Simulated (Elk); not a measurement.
# MnS under changes of volume

One of the cells (18.021 Å³/atom); the others are scaled copies at fixed shape and fractional positions:

```xyz
2
Lattice="0.0000 2.6217 2.6217 2.6217 0.0000 2.6217 2.6217 2.6217 0.0000" Properties=species:S:1:pos:R:3 pbc="T T T"
Mn    0.0000    0.0000    0.0000
S     2.6217    2.6217    2.6217
```

```yaml
Program: Elk 11.2.3 (patched build)
Functional: PBEsol
Potentials_or_basis: APW+lo converged
rgkmax: 10
k_mesh: 9 × 9 × 9
Occupations: fermi-dirac, width 0.05 eV
Spin: collinear spin, ferromagnetic start
Seed_fields_in_the_spheres: "[4.0, 0.0] a.u."
```

| volume (Å³/atom) | energy over the lowest point (meV/atom) | moment (μB per cell) |
| --- | --- | --- |
| 16.607 | 0.00 | 4.49 |
| 16.961 | 11.48 | 4.57 |
| 17.314 | ? | ? |
| 18.021 | 56.66 | 4.72 |
| 18.374 | 75.31 | 4.76 |
| 18.727 | 95.52 | 4.80 |

What does the run at 17.314 Å³/atom give?

Energy over the lowest point 24.60 meV/atom; moment 4.63 μB per cell.

Worked out: A Birch-Murnaghan fit of order 3 (a polynomial in V^(-2/3)) to the other rows has no minimum within the range. It gives 24.73 meV/atom at 17.314 Å³/atom, against the run's 24.60. A parabola through the other rows of the moment, of slope 0.161 μB per Å³/atom there, gives 4.62 μB, against the run's 4.63.

Energies are extrapolated to zero smearing.

Caveats: no other magnetic states were tried; a cell with one magnetic atom can't hold antiferromagnetic order, which such compounds often take.

Time and hardware: 6 timed runs behind this (PBEsol equation of state; inputs of 2 atoms) took 51 to 54 s of wall time each (median 53 s), on 4 threads of Arm Neoverse V2. Launch command: `OMP_NUM_THREADS=4 elk`. The hosts were shared, so the times are rough.
